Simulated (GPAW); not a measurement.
# Te2Pd (Merenskyite) (P-3m1) in GPAW: relaxation of cell and atoms with PBEsol

Aim: the relaxation of cell and atoms of Te2Pd (Merenskyite) with PBEsol.

Program: GPAW 26.7.0. These are calculated values, not measurements. Logs are shortened: lines on timing, memory, paths and dates and some standing lists are left out, and cuts for length are marked. The log counts tension as positive stress, the text compression.

**1. The structure**

It takes space group P-3m1 (No. 164, trigonal). Conventional cell: a = 4.037 Å, b = 4.037 Å, c = 5.126 Å, α = 90.00°, β = 90.00°, γ = 120.00°. Around Te (site symmetry 3m) lie 3 Pd at 2.66 Å. Pd (site symmetry -3m) is surrounded by 6 Te at 2.66 Å.

**2. Relaxation of cell and atoms, PBEsol**

The input, run.py:

```python
from ase.filters import FrechetCellFilter
from ase.io import read, write
from ase.optimize import BFGS
from gpaw import GPAW, PW, setup_paths

setup_paths.insert(0, '.')

atoms = read('Te2Pd.xyz')

calc = GPAW(mode=PW(600),
            xc='PBEsol',
            kpts={'size': (6, 6, 4), 'gamma': True},
            occupations={'name': 'fermi-dirac', 'width': 0.05},
            nbands=26,
            convergence={'density': 1e-06, 'energy': 1e-06, 'eigenstates': 1e-10},
            maxiter=150,
            txt='gpaw.txt')
atoms.calc = calc
opt = BFGS(FrechetCellFilter(atoms), trajectory='relax.traj', logfile='-')
done = opt.run(fmax=0.01, steps=40)
calc.write('gs.gpw')
write('result.traj', atoms)
print('Converged:', done)
print('Cell:', atoms.cell.cellpar().round(4))
print('Volume:', round(atoms.get_volume(), 4))
print(atoms.get_scaled_positions().round(5))
```

The input, Te2Pd.xyz:

```xyz
3
Lattice="4.0365000000 0.0000000000 0.0000000000 -2.0182500000 3.4957115424 0.0000000000 0.0000000000 0.0000000000 5.1262000000" Properties=species:S:1:pos:R:3 pbc="T T T"
Te     2.0182500002      1.1652371807      3.8446500000
Te    -0.0000000002      2.3304743617      1.2815500000
Pd     0.0000000000      0.0000000000      0.0000000000
```

Potentials or basis: PAW data sets generated in the run's folder for this functional, pw.

Run with:

```bash
$ gpaw-setup -f PBEsol Pd Te
$ OMP_NUM_THREADS=1 python run.py
```

gpaw.txt:

```text
__  _  _
 | _ |_)|_||  |
 |__||  | ||/\| - 26.7.0

Input parameters:
  mode=PW(ecut=600.0),
  convergence={'density': 1e-06, 'energy': 1e-06, 'eigenstates': 1e-10},
  kpts=MonkhorstPack(size=(6, 6, 4), gamma=True),
  maxiter=150,
  nbands=26,
  occupations=Occupations(name='fermi-dirac', width=0.05),
  xc=XC(name='PBEsol')

Diagonalizing LCAO Hamiltonian
Converting LCAO to pw mode

             Te

         Te

       Pd

Atoms  # Å, Bohr magnetons
|   | symbol |         x |        y |        z |    initial magnetic moments |
|---|--------|-----------|----------|----------|-----------------------------|
| 0 |     Te |  2.018250 | 1.165237 | 3.844650 | ( 0.0000,  0.0000,  0.0000) |
| 1 |     Te | -0.000000 | 2.330474 | 1.281550 | ( 0.0000,  0.0000,  0.0000) |
| 2 |     Pd |  0.000000 | 0.000000 | 0.000000 | ( 0.0000,  0.0000,  0.0000) |

Unit cell  # Å
| periodic |         x |        y |        z |  lengths |     angles |
|----------|-----------|----------|----------|----------|------------|
|      yes |  4.036500 | 0.000000 | 0.000000 | 4.036500 |  90.000000 |
|      yes | -2.018250 | 3.495712 | 0.000000 | 4.036500 |  90.000000 |
|      yes |  0.000000 | 0.000000 | 5.126200 | 5.126200 | 120.000000 |
[... 473 lines left out ...]
         Te

       Pd

Atoms  # Å, Bohr magnetons
|   | symbol |         x |         y |        z |    initial magnetic moments |
|---|--------|-----------|-----------|----------|-----------------------------|
| 0 |     Te |  2.028034 |  1.170886 | 3.815282 | ( 0.0000,  0.0000,  0.0000) |
| 1 |     Te | -0.000000 |  2.341773 | 1.329780 | ( 0.0000,  0.0000,  0.0000) |
| 2 |     Pd |  0.000000 | -0.000000 | 0.000000 | ( 0.0000,  0.0000,  0.0000) |

Unit cell  # Å
| periodic |         x |         y |         z |  lengths |     angles |
|----------|-----------|-----------|-----------|----------|------------|
|      yes |  4.056069 |  0.000000 | -0.000000 | 4.056069 |  90.000000 |
|      yes | -2.028034 |  3.512659 |  0.000000 | 4.056069 |  90.000000 |
|      yes | -0.000000 | -0.000000 |  5.145063 | 5.145063 | 120.000000 |
[... 454 lines left out ...]
Stress tensor  # eV/Ang^3
|         x |         y |        z |
|-----------|-----------|----------|
|  0.007561 | -0.000000 | 0.000000 |
| -0.000000 |  0.007561 | 0.000000 |
|  0.000000 |  0.000000 | 0.007821 |

Forces  # eV/Ang
|       x |        y |        z |
|---------|----------|----------|
| 0.00000 |  0.00000 | -0.08383 |  # Te   0
| 0.00000 | -0.00000 |  0.08383 |  # Te   1
| 0.00000 |  0.00000 |  0.00000 |  # Pd   2

Interpolating wave functions to new cell

             Te

         Te

       Pd
[... 461 lines left out ...]
|         19 |        14.486 |     0.000 |
|         20 |        17.546 |     0.000 |
|        ... |               |           |
|         25 |        18.825 |     0.000 |

No gap
No difference between direct/indirect transitions

Stress tensor  # eV/Ang^3
|        x |         y |         z |
|----------|-----------|-----------|
| 0.002770 |  0.000000 |  0.000000 |
| 0.000000 |  0.002770 | -0.000000 |
| 0.000000 | -0.000000 |  0.004967 |

Forces  # eV/Ang
|       x |       y |        z |
|---------|---------|----------|
| 0.00000 | 0.00000 |  0.05311 |  # Te   0
| 0.00000 | 0.00000 | -0.05311 |  # Te   1
| 0.00000 | 0.00000 |  0.00000 |  # Pd   2

Interpolating wave functions to new cell

             Te

         Te

       Pd
[... 972 lines left out ...]
Atoms  # Å, Bohr magnetons
|   | symbol |         x |         y |         z |    initial magnetic moments |
|---|--------|-----------|-----------|-----------|-----------------------------|
| 0 |     Te |  2.015287 |  1.163526 |  3.734195 | ( 0.0000,  0.0000,  0.0000) |
| 1 |     Te | -0.000000 |  2.327052 |  1.346326 | ( 0.0000,  0.0000,  0.0000) |
| 2 |     Pd | -0.000000 | -0.000000 | -0.000000 | ( 0.0000,  0.0000,  0.0000) |

Unit cell  # Å
| periodic |         x |         y |        z |  lengths |     angles |
|----------|-----------|-----------|----------|----------|------------|
|      yes |  4.030573 | -0.000000 | 0.000000 | 4.030573 |  90.000000 |
|      yes | -2.015287 |  3.490579 | 0.000000 | 4.030573 |  90.000000 |
|      yes | -0.000000 |  0.000000 | 5.080521 | 5.080521 | 120.000000 |

Number of symmetries: 12
Symmetry operations  # r_c * U_cc + t_c -> r_c
|    | kind |            matrix            |
|----|------|------------------------------|
|  0 |  σ   |  1, 1, 0,  0,-1, 0,  0, 0, 1 |
|  1 |  S6  |  1, 1, 0, -1, 0, 0,  0, 0,-1 |
|  2 |  E   |  1, 0, 0,  0, 1, 0,  0, 0, 1 |
|  3 |  C2  |  1, 0, 0, -1,-1, 0,  0, 0,-1 |
|  4 |  C2  |  0, 1, 0,  1, 0, 0,  0, 0,-1 |
|  5 |  C3  |  0, 1, 0, -1,-1, 0,  0, 0, 1 |
|  6 |  S6  |  0,-1, 0,  1, 1, 0,  0, 0,-1 |
|  7 |  σ   |  0,-1, 0, -1, 0, 0,  0, 0, 1 |
|  8 |  σ   | -1, 0, 0,  1, 1, 0,  0, 0, 1 |
|  9 |  i   | -1, 0, 0,  0,-1, 0,  0, 0,-1 |
| 10 |  C3  | -1,-1, 0,  1, 0, 0,  0, 0, 1 |
| 11 |  C2  | -1,-1, 0,  0, 1, 0,  0, 0,-1 |
[... 684 lines left out ...]
Forces  # eV/Ang
|        x |       y |        z |
|----------|---------|----------|
| -0.00000 | 0.00000 | -0.00475 |  # Te   0
|  0.00000 | 0.00000 |  0.00475 |  # Te   1
|  0.00000 | 0.00000 |  0.00000 |  # Pd   2

# Writing to gs.gpw (mode='')
```

Run time: 7 min. Hardware: 1 thread of Arm Neoverse V1, shared host; peak memory 0.29 GiB.

Results:

| Quantity | Value |
| --- | --- |
| Free energy | -12.9050 eV |
| Relaxed volume | 23.81 Å³/atom |
| Relaxed cell | a = 4.034 Å, b = 4.034 Å, c = 5.068 Å, α = 90.00°, β = 90.00°, γ = 120.00° |
| Space group after relaxing (to 0.05 Å) | P-3m1 (No. 164) |
| Energy gained by relaxing | 16.6 meV/atom |
| Ionic steps | 13 |
| Pressure after relaxing | 0.0 GPa |
| Largest force after relaxing | 0.005 eV/Å |
| Band gap on the k mesh | none (metal or under the smearing width) |

Forces on the atoms (eV/Å):
```
Te   0.000  0.000 -0.005
Te   0.000  0.000  0.005
Pd   0.000  0.000  0.000
```

The path:
```tsv
step	energy change (eV)	largest force (eV/Å)	pressure (GPa)	volume (Å³)
1	0.0000	0.6848	1.79	72.33
2	-0.0148	0.5477	1.01	72.61
3	-0.0381	0.1416	-1.09	73.30
4	-0.0403	0.0838	-1.23	73.22
5	-0.0458	0.0345	-1.09	72.57
6	-0.0481	0.0531	-0.56	71.92
7	-0.0489	0.0264	-0.11	71.54
8	-0.0491	0.0057	0.02	71.49
9	-0.0492	0.0064	0.06	71.49
10	-0.0494	0.0175	0.08	71.49
11	-0.0496	0.0240	0.09	71.48
12	-0.0497	0.0163	0.05	71.45
13	-0.0497	0.0047	0.01	71.44
```

Final structure:
```xyz
3
Lattice="4.0343 0.0000 0.0000 -2.0172 3.4938 0.0000 0.0000 0.0000 5.0682" Properties=species:S:1:pos:R:3 pbc="T T T"
Te    2.0172    1.1646    3.7224
Te    0.0000    2.3292    1.3458
Pd    0.0000    0.0000    0.0000
```

Levels at points of the mesh, in eV from the Fermi level:
```tsv
k point	band 10	band 11	band 12	band 13	band 14	band 15	band 16	band 17	band 18	band 19
(0.00, 0.00, 0.00)	-3.48	-2.39	-0.13	-0.13	0.59	0.59	1.91	2.86	5.14	6.39
(0.00, 0.00, 0.50)	-3.52	-1.98	-1.03	-1.03	-0.89	1.90	1.90	4.60	5.42	5.42
(0.50, 0.50, 0.00)	-3.28	-3.26	-3.17	-2.94	-2.43	-0.02	2.42	3.86	5.90	6.16
(0.50, 0.50, 0.50)	-3.28	-3.21	-2.94	-1.94	-0.37	0.04	1.32	4.73	5.29	7.05
```

Caveat: the real-space grid changes only in steps as the cell moves.
